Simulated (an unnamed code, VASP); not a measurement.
# CoO, level by level in two programs

```
CELL_PARAMETERS angstrom
0.00000 2.14562 2.14562
2.14562 0.00000 2.14562
2.14562 2.14562 0.00000
ATOMIC_POSITIONS crystal
Co 0.00000 0.00000 0.00000
O 0.50000 0.50000 0.50000
```

Change from the starting cell: volume scaled by 1.02.

Single points on this cell with VASP 6.6.1 and the unnamed code. Each row is one pair of runs. Alike in all rows: spin: collinear, ferromagnetic start; k mesh: 11 × 11 × 11; smearing: fermi-dirac, width 0.05 eV; VASP's potentials, cutoff: VASP PAW PBE potentials, release 64 (Co, O), 520 eV.

```csv
level,"unnamed code's potentials, cutoff","gap on the k mesh at the Fermi level (eV), VASP","gap on the k mesh at the Fermi level (eV), the unnamed code","pressure (GPa), VASP","pressure (GPa), the unnamed code","net moment per atom (μB), VASP","net moment per atom (μB), the unnamed code"
PBE,"PseudoDojo standard (PBE files) with unnamed-code NC, 1306 eV",none,none,-5.5,-5.0,1.47,1.50
PBE,"unnamed-code PAW, 420 eV",none,none,-5.5,-5.0,1.47,1.48
PBEsol,"unnamed-code PAW, 420 eV",none,?,-14.1,?,1.48,?
```

Question: Fill in what the unnamed code gave in row 3.

Answer: gap on the k mesh at the Fermi level (eV): none; pressure (GPa): -13.7; net moment per atom (μB): 1.49.

A gap of «none» marks a metal or a gap that the smearing closes.

Caveats: a cell with one magnetic atom can't hold antiferromagnetic order, which such compounds often take (some rows); semilocal functionals often make such compounds metallic where correlation or magnetic order opens a gap, which also shifts bond lengths (some rows); the PAW data sets were made with another functional, which shifts forces and pressure a little (VASP); the pressure holds a Pulay correction of +0.7 GPa for the finite cutoff (unnamed code); the PAW data sets come from PBE, with cores solved anew for the run's functional, which leaves a small shift of forces and pressure (unnamed code).

Wall times: PBE single point in the unnamed code (2 runs), 6 to 6.2 s each on 1 to 2 threads; PBEsol single point in the unnamed code, 6.6 s on one thread. They ran on various AMD EPYC, Arm Neoverse and Intel Xeon processors. Each time covers all that its run computed. The hosts were shared, and the unnamed code was a development build.
